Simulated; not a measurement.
## Relaxing Sr3BiN

Theory: DFT PBE, scalar-relativistic, plane waves, PAW. Cutoff 420 eV, Γ-centred k mesh, Gaussian smearing, no spin polarisation in the final step.

A relaxed cell is given with its space group left out.

```xyz
5
Lattice="5.2500 0.0000 0.0000 0.0000 5.2500 0.0000 0.0000 0.0000 5.2500" Properties=species:S:1:pos:R:3 pbc="T T T"
Sr    2.6250    2.6250    0.0000
Sr    0.0000    2.6250    2.6250
Sr    2.6250    0.0000    2.6250
Bi    0.0000    0.0000    0.0000
N     2.6250    2.6250    2.6250
```

The zero of energy is the elements' standard structures at the same level (N₂ as a molecule); no fitted shifts are applied.

Task: What space group does it have?

Result: Pm-3m (No. 221). Conventional cell: a = 5.250 Å. Around Sr lie 2 N at 2.62 Å; Bi has 12 Sr at 3.71 Å; N has 6 Sr at 2.62 Å.

Task: What is its formation energy per atom?

Result: -0.871 eV/atom.

Task: Is it a metal?

Result: No, the gap on the 8×8×8 mesh is 0.29 eV.

The final run used a 8×8×8 mesh on its 5-atom cell and 0.01 eV smearing. Spin–orbit coupling is left out.

Cost: 2 runs of about 0.69 core-minutes in all, on Arm Neoverse V2 (shared hosts).